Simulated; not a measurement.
# MnSe: the effect of functional

MnSe:

```
Se Mn
1.0
     0.00000    2.85060    2.85060
     2.85060    0.00000    2.85060
     2.85060    2.85060    0.00000
Se Mn
1 1
Direct
  0.75000 0.75000 0.75000
  0.00000 0.00000 0.00000
```

The cell isn't the ideal one: volume scaled by 0.94.

Alike in all runs:

- Program: an electronic-structure code
- Task: single point
- Potentials or basis: built-in PAW
- k mesh: 8 × 8 × 8
- Occupations: fermi-dirac, width 0.05 eV
- Spin: collinear spin, ferromagnetic start
- Starting moments: [0.0, 4.0] μB

```tsv
functional	cutoff	gap on the mesh (eV)	pressure (GPa)	moment (μB)
LDA	420 eV (not typed: the program's choice for these potentials)	none	-1.2	4.58
PBEsol	420 eV (not typed: the program's choice for these potentials)	?	?	?
r2SCAN	500 eV (not typed: the program's choice for these potentials)	0.13	8.1	4.99
```

Problem. What does the run with functional PBEsol give?

Solution. gap on the mesh none; pressure 2.3 GPa; moment 4.71 μB.

Caveats: a cell with one magnetic atom can't hold antiferromagnetic order, which such compounds often take; the PAW data sets come from PBE, with cores solved anew for the run's functional, which leaves a small shift of forces and pressure; semilocal functionals often make such compounds metallic where correlation or magnetic order opens a gap, which also shifts bond lengths (some runs); the magnetic or orbital state may not be the lowest (some runs).

A k mesh can miss the band edges.

A gap of «none» marks a metal or a gap under the smearing width.

Runs at the PBE level aren't shown here.

Wall times with 2 atoms in the input: PBEsol single point, 4.5 s; LDA single point, 4.6 s; r2SCAN single point, 14 s. They ran on 2 threads of Arm Neoverse V1. Launch command: `dft run input.yaml --threads 2 --pin off --max-ram 5632MiB --backend cpu --events-out ev --progress --plain --runs-dir out`. The times give a sense of scale, and aren't a controlled comparison. The hosts were shared, and the program was a development build.
